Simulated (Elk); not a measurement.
V: the change of largest V_zz with volume scale

All results are calculated (Elk 11.2.3 patched). All-electron APW+lo DFT of a crystal at fixed atoms, scaled to volume_scale times the given cell; pressure positive in compression, energy less spherical unpolarised free atoms, largest_vzz the field gradient of largest size among the nuclei.

The cell before it is scaled or strained (space group P6_3/mmc, No. 194):
```
V
1.0
      2.6043     0.0000     0.0000
     -1.3021     2.2554     0.0000
      0.0000     0.0000     4.7233
V
2
Direct
  0.66667 0.33333 0.75000
  0.33333 0.66667 0.25000
```

Settings of every row: method all-electron APW+lo; functional PBE; relativity scalar; k mesh 14x14x7; filling fermi-dirac; smearing width 0.0272 eV; radius times cutoff 8; density cutoff 16 1/bohr; wave l max 10; potential l max 7; inner l max 3; radial mesh scale 2; empty states per atom 8; radial step 4; loop limit 120; point nuclei yes; added local orbitals none.

Atom:
| element | start moment (sign of the seed field) | sphere radius (Å) |
| --- | --- | --- |
| V | 0 | 1.1959 |
| V | 0 | 1.1959 |

Limits: no gap: field gradients move with the k mesh; the cell comes from a prototype or a list of computed structures and needn't be the stable phase.

| row | volume scale | V (Å³/atom) | largest V_zz (1e21 V/m^2) |
| --- | --- | --- | --- |
| 1 | 0.94 | 13.039 | -1.263 |
| 2 | 0.96 | 13.317 | -1.082 |
| 3 | 0.98 | 13.594 | ? |
| 4 | 0.99 | 13.733 | -0.833 |
| 5 | 1.01 | 14.01 | -0.682 |
| 6 | 1.02 | 14.149 | -0.61 |
| 7 | 1.04 | 14.427 | -0.477 |
| 8 | 1.05 | 14.565 | -0.414 |
| 9 | 1.06 | 14.704 | -0.354 |

Question: what largest V_zz should row 3 give?

Worked fit of largest V_zz. Take t = volume scale − 1. The shown rows have t = -0.06, -0.04, -0.01, 0.01, 0.02, 0.04, 0.05, 0.06. Least squares give largest V_zz = −0.756 + 7.571 × t − 14.61 × t² 1e21 V/m^2; a straight line predicts inner rows, each left out in turn, worse (root mean square 0.019 against 0.0004 1e21 V/m^2). All shown rows lie on it to the printed digit. The withheld row has t = -0.02, so the fit gives −0.756 + 7.571 × (-0.02) − 14.61 × (-0.02)² = -0.913 1e21 V/m^2.

The calculation gave -0.911 1e21 V/m^2. The fit lies 0.002 1e21 V/m^2 (0.22 % of the column's range) below it; its largest miss of a shown row is 0.000 1e21 V/m^2.

Timing: 9 timed runs behind this (inputs of 2 atoms) took 50 to 56 s of wall time each (median 54 s), on one thread of Arm Neoverse N1 (where recorded). Launch command of the longest: `OMP_NUM_THREADS=1 elk`. Some hosts were shared, so the times are rough.
